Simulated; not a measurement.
The system is CuO.

```
Cu O
1.0
     2.34465   -1.71340    0.00000
     2.34465    1.71340    0.00000
    -0.86055    0.00000    5.05944
Cu O
2 2
Direct
  0.00320 0.49680 0.00000
  0.49680 0.00320 0.50000
  0.57140 0.40560 0.25370
  0.40560 0.57140 0.75370
```

- Program: an electronic-structure code
- Task: relaxation of cell and atoms
- Functional: PBE
- Potentials or basis: all-electron LAPW, scalar-relativistic
- Basis error allowed: 0.002 eV/atom
- k mesh: 8 × 8 × 4
- Occupations: fermi-dirac, width 0.05 eV
- Spin: no spin polarisation

At the start: volume 10.16 Å³/atom.

Problem. How do energy, volume and symmetry change on relaxing?

Solution. Over 11 steps the energy falls by 65.0 meV/atom and the volume is 11.19 Å³/atom (+10.1 %); space group P4_2/mmc (No. 131, to 0.05 Å).

The path:
| step | energy change (eV) | largest force (eV/Å) | volume (Å³) |
| --- | --- | --- | --- |
| 1 | 0.0000 | 0.7584 | 40.65 |
| 2 | -0.0765 | 0.5804 | 41.96 |
| 3 | -0.1515 | 0.3312 | 42.57 |
| 4 | -0.2207 | 0.0648 | 44.27 |
| 5 | -0.2415 | 0.1670 | 45.00 |
| 6 | -0.2533 | 0.0025 | 44.72 |
| 7 | -0.2533 | 0.0001 | 44.76 |
| 8 | -0.2596 | 0.0001 | 44.76 |
| 9 | -0.2601 | 0.0002 | 44.77 |
| 10 | -0.2601 | 0.0000 | 44.78 |
| 11 | -0.2602 | 0.0000 | 44.78 |

Final structure:
```yaml
crystal:
  lattice:
    - [2.08006, -2.08164, 0.16494]
    - [2.08006, 2.08164, 0.16494]
    - [-0.40752, 0.00000, 5.13823]
  atoms:
    - { symbol: Cu, position: [0.99425, 0.49425, 0.00185] }
    - { symbol: Cu, position: [0.49425, 0.99425, 0.50185] }
    - { symbol: O, position: [0.49426, 0.49425, 0.25185] }
    - { symbol: O, position: [0.49425, 0.49426, 0.75185] }
```

Caveat: the k mesh is thin for a metal, which can move the energy by tens of meV per atom; the run has no spin polarisation.

The PBE cell relaxation behind this (4 atoms in its input) took 4.9 min on 2 threads of Arm Neoverse V2, with a peak memory of 0.55 GiB. Launch command: `dft run input.yaml --threads 2 --pin off --max-ram 6144MiB --backend cpu --events-out ev --progress --plain --runs-dir out`. The host was shared, and the program was a development build.
